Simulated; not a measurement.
Crystal: ScS.

```
CELL_PARAMETERS angstrom
0.00000 2.58300 2.58300
2.58300 0.00000 2.58300
2.58300 2.58300 0.00000
ATOMIC_POSITIONS crystal
Sc 0.50000 0.50000 0.50000
S 0.00000 0.00000 0.00000
```

| Quantity | Value |
| --- | --- |
| Program | unnamed code |
| Task | relaxation of cell and atoms |
| Functional | revPBE |
| Potentials or basis | built-in PAW |
| Cutoff | 420 eV (not typed: the program's choice for these potentials) |
| k mesh | 9 × 9 × 9 |
| Occupations | fermi-dirac, width 0.05 eV |
| Spin | no spin polarisation |

At the start: volume 17.23 Å³/atom.

Task: Where does the relaxation end?

Result: It ends after 4 steps and the volume is 18.13 Å³/atom (+5.2 %); space group Fm-3m (No. 225, to 0.05 Å).

Step by step:
| step | energy change (eV) | largest force (eV/Å) | volume (Å³) |
| --- | --- | --- | --- |
| 1 | 0.0000 | 0.0000 | 34.47 |
| 2 | -0.0277 | 0.0000 | 36.34 |
| 3 | -0.0278 | 0.0000 | 36.26 |
| 4 | -0.0281 | 0.0000 | 36.26 |

Final structure:
```
CELL_PARAMETERS angstrom
0.00000 2.62709 2.62709
2.62709 0.00000 2.62709
2.62709 2.62709 0.00000
ATOMIC_POSITIONS crystal
Sc 0.50000 0.50000 0.50000
S 0.00000 0.00000 0.00000
```

Caveat: the plane-wave basis is chosen anew once the cell has moved, so the energies of steps on either side of that aren't comparable; the PAW data sets come from PBE, with cores solved anew for the run's functional, which leaves a small shift of forces and pressure.

The revPBE cell relaxation behind this (2 atoms in its input) took 2.1 s on 2 threads of Arm Neoverse V2, with a peak memory of 0.31 GiB. The command was `dft run input.yaml --threads 2 --pin off --max-ram 5632MiB --backend cpu --events-out ev --progress --plain --runs-dir out`. The host was shared, and the program was a development build.
